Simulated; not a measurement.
# What is wrong with this input? (Ge₂Sb₂Te₅)

The input below was meant for crystalline Ge₂Sb₂Te₅, with PBE, plane waves and PAW.

```yaml
crystal:
  lattice:
    - [6.839136, -3.066006, 0.0]
    - [6.839136, 3.066006, 0.0]
    - [-6.830977, 0.0, 6.847609]
  atoms:
    - { symbol: Ge, position: [0.497343, 0.497343, 0.011044] }
    - { symbol: Ge, position: [0.284287, 0.284287, 0.18783] }
    - { symbol: Sb, position: [0.11187, 0.11187, 0.417352] }
    - { symbol: Sb, position: [0.901708, 0.901708, 0.587873] }
    - { symbol: Te, position: [0.399959, 0.399959, 0.597118] }
    - { symbol: Te, position: [0.206519, 0.206519, 0.809803] }
    - { symbol: Te, position: [0.008324, 0.008324, 0.006435] }
    - { symbol: Te, position: [0.795288, 0.795288, 0.196112] }
    - { symbol: Te, position: [0.594702, 0.594702, 0.386433] }
basis:
  ecutwfc: 420
kpoints:
  mp_grid: { grid: [8, 8, 6] }
hamiltonian:
  xc: pbe
scf:
  occupations: { method: gaussian, width: 0.01 }
  max_iter: 12
  convergence: { dr2_threshold: "1e-19 eV" }
output:
  forces: true
  stress: true
  eigenvalues: true
```

Command:

```bash
dft run input.yaml --threads 2 --pin off --max-ram 5120MiB --backend cpu --events-out ev --progress --plain --runs-dir out
```

Output, shortened (HF is the Harris–Foulkes energy, dr2 the density residual in eV):

```text
Pseudopotential: Ge, paw, valence charge 14, recommended cutoff 420 eV (normal)
Pseudopotential: Sb, paw, valence charge 15, recommended cutoff 420 eV (normal)
Pseudopotential: Te, paw, valence charge 16, recommended cutoff 420 eV (normal)
Crystal: 9 atoms, lattice volume = 287.173 Å³
Basis set: ecut = 420 eV, 5631 PW (Γ), exchange–correlation on 108×108×144 points (8 copies of the dense FFT grid, shifted against one another)
Bands: 83, of which v1, the nominal top of the filled ones, is band 69 counted from 1 (68 counted from 0)
Symmetry: 2 space group operations
Space group: Cm (ITA 8), of the structure as read, at distance tolerance 6.6e-5 Å
k-points: 114 of 384 (time reversal used)
Initial density: superposition of atomic densities, corrected by the library's trained network
SCF iter   1: HF=-56459.290838 eV  Δρ=1.80e-3  dr2=3.33e-2
SCF iter   2: HF=-56459.280272 eV  Δρ=7.75e-4  dr2=2.80e-3
SCF iter   3: HF=-56459.280266 eV  Δρ=3.08e-4  dr2=3.31e-4
automatic band count: iteration 3 solves 80 bands in place of 83: the levels show a gap, and the empty bands left out lie too high to hold charge; the band table lists the bands solved (type scf.n_extra_bands for more)
SCF iter   4: HF=-56459.280353 eV  Δρ=9.39e-5  dr2=3.13e-5
   ...
SCF iter  10: HF=-56459.280434 eV  Δρ=1.65e-7  dr2=2.55e-10
SCF iter  11: HF=-56459.280434 eV  Δρ=6.97e-8  dr2=2.43e-11
SCF iter  12: HF=-56459.280434 eV  Δρ=2.11e-8  dr2=2.10e-12
automatic band count: iteration 12 solves 83 bands in place of 80: the SCF can't look for a level among the bands left out, or has no iteration left to take one in, so it keeps every band
Error: did not converge after 12 iterations: dr2 = 2.10e-12 (threshold 1.00e-19), under the density mixer `msr1`, which `scf.mixing.algorithm: auto` chose by the deck's other keys (type `scf.mixing.algorithm: msr1` to keep it); raise `scf.max_iter`, which need not help a stalled SCF …
```

Question: What is wrong, and how is it cured?

Answer: The fault is an SCF threshold too tight for the iterations allowed. The residual can't fall so far within the iterations allowed. The cure is the default threshold.

The change to the input:

```diff
 scf:
-  max_iter: 12
-  convergence: { dr2_threshold: "1e-19 eV" }
```

The mended run converges, with a largest force of 0.153 eV/Å, a pressure of -0.07 GPa.

Time of the mended run: 5.1 min on 2 threads of Intel(R) Xeon(R) Processor @ 2.50GHz (Skylake/Cascade Lake), on a shared host, peak memory 1.9 GiB.